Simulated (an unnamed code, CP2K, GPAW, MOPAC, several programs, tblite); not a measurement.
# Na₃P (P6_3/mmc) from semi-empirical methods to plane-wave DFT

An 8-atom cell of Na₃P started from a crystallographic database, relaxed with r2SCAN in the unnamed code, was computed with several methods. Space group P6_3/mmc (No. 194), hexagonal; conventional cell a = 4.929 Å, c = 8.774 Å, 23.07 Å³ an atom. No spin polarisation and no zero-point or thermal motion.

```
Na P
1.0
     4.92877    0.00000    0.00000
    -2.46438    4.26844    0.00000
     0.00000    0.00000    8.77421
Na P
6 2
Direct
  0.00000 0.00000 0.25000
  0.00000 0.00000 0.75000
  0.33333 0.66667 0.58060
  0.66667 0.33333 0.08060
  0.33333 0.66667 0.91940
  0.66667 0.33333 0.41940
  0.33333 0.66667 0.25000
  0.66667 0.33333 0.75000
```

Gaps and times are for a single point on this cell; volume and bulk modulus come from each method's own relaxation or energy curve at fixed shape, which is too stiff where a cell has free coordinates or axes. Times are rough, from shared hosts (Arm Neoverse V1), and each method has its own mesh and cell size. A dagger marks a closed or tiny gap in a crystal that DFT finds insulating: a failure of the method or a wrong SCF state. A double dagger marks a value from a curve with shape and coordinates held. PM7 (MOPAC): levels, charges or heat of formation failed a check of plausibility, so no values are given. PM6 (MOPAC), PM7 (MOPAC), GFN1-xTB (tblite), GFN2-xTB (tblite) treat a cluster of cells at its zone centre, which samples few k points: where these miss a band edge, the gap comes out too large for that reason alone. Gaps from k meshes are read at a limited set of points (mesh, symmetry points, PBE's band edges), so each method's own least gap may be somewhat smaller. xTB and the PM methods were fitted mostly to molecules, and can miss a solid's gap by electronvolts. Minimal bases can be far off for gaps. GLLB-SC's gap includes the derivative discontinuity. d marks a direct gap, i an indirect one (no mark: not told apart), a dash a value that wasn't computed or didn't pass its checks.

```json
{"method": "PM7 (MOPAC)", "kind": "semi-empirical", "gap (eV)": "–", "own volume (Å³/atom)": "–", "bulk modulus (GPa)": "–", "atoms computed": "32", "processor time": "–"}
{"method": "PM6 (MOPAC)", "kind": "semi-empirical", "gap (eV)": "5.95", "own volume (Å³/atom)": "–", "bulk modulus (GPa)": "–", "atoms computed": "32", "processor time": "–"}
{"method": "GFN1-xTB (tblite)", "kind": "tight binding", "gap (eV)": "0.00†", "own volume (Å³/atom)": "–", "bulk modulus (GPa)": "–", "atoms computed": "32", "processor time": "–"}
{"method": "light PBE (260 eV, its own mesh)", "kind": "light plane-wave", "gap (eV)": "0.47 d", "own volume (Å³/atom)": "–", "bulk modulus (GPa)": "–", "atoms computed": "8", "processor time": "2 s"}
{"method": "GFN2-xTB (tblite)", "kind": "tight binding", "gap (eV)": "1.00", "own volume (Å³/atom)": "24.78‡", "bulk modulus (GPa)": "9‡", "atoms computed": "32", "processor time": "–"}
{"method": "PBE", "kind": "semilocal", "gap (eV)": "0.48 d", "own volume (Å³/atom)": "23.62", "bulk modulus (GPa)": "25‡", "atoms computed": "8", "processor time": "9.6 s"}
{"method": "r2SCAN", "kind": "semilocal", "gap (eV)": "0.98 d", "own volume (Å³/atom)": "23.07", "bulk modulus (GPa)": "27‡", "atoms computed": "8", "processor time": "19 s"}
{"method": "PBE/SZV (CP2K)", "kind": "small basis", "gap (eV)": "0.00†", "own volume (Å³/atom)": "–", "bulk modulus (GPa)": "–", "atoms computed": "8", "processor time": "–"}
{"method": "PBE/DZVP (CP2K)", "kind": "small basis", "gap (eV)": "0.48 d", "own volume (Å³/atom)": "–", "bulk modulus (GPa)": "–", "atoms computed": "8", "processor time": "–"}
{"method": "GLLB-SC (GPAW)", "kind": "model potential", "gap (eV)": "2.28", "own volume (Å³/atom)": "–", "bulk modulus (GPa)": "–", "atoms computed": "8", "processor time": "–"}
```

Against r2SCAN (0.98 eV) and with closed or daggered gaps left aside, the nearest gap at the points sampled is that of GFN2-xTB (tblite) (+0.01 eV) and the farthest that of PM6 (MOPAC) (+4.96 eV). r2SCAN is only a yardstick of convenience: semilocal gaps usually lie below measured ones, which GLLB-SC and hybrids aim to mend.

Volumes against r2SCAN's: PBE +2.4 %.
